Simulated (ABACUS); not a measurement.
BiSe: equation of state with PBE

Crystal: BiSe.

```
Bi Se
1.0
     0.00000    2.99500    2.99500
     2.99500    0.00000    2.99500
     2.99500    2.99500    0.00000
Bi Se
1 1
Direct
  0.00000 0.00000 0.00000
  0.50000 0.50000 0.50000
```

Measurements of this composition are mostly on another form, of space group No. 164.

```
Program             : ABACUS 3.10.1
Task                : equation of state
Functional          : PBE
Potentials or basis : PseudoDojo NC SR 0.4.1 PBE standard
Cutoff              : 1361 eV
Density cutoff      : 5442 eV
Basis               : TZDP LCAO (the cutoffs set its grid)
k mesh              : 8 × 8 × 8
Occupations         : fermi-dirac, width 0.05 eV
Spin                : no spin polarisation
```

* Equilibrium volume: 29.37 Å³/atom (rough: see the caveat)
* Bulk modulus: 56 GPa (rough)

Energy against volume, from the lowest point:
```csv
volume (Å³/atom),energy (meV/atom)
25.253,126.30
25.791,90.46
26.328,61.50
26.865,38.49
27.403,20.86
27.940,8.12
28.477,0.00
```

All runs of the series together: 83 s on 4 threads of AMD EPYC 7B13 (Zen 3), with other jobs on the host.

Caveat: the atomic orbitals were generated for these runs and aren't a published set; the minimum lies near or beyond the end of the volumes run; the basis of atomic orbitals isn't converged, which shifts pressures, moduli and gaps.
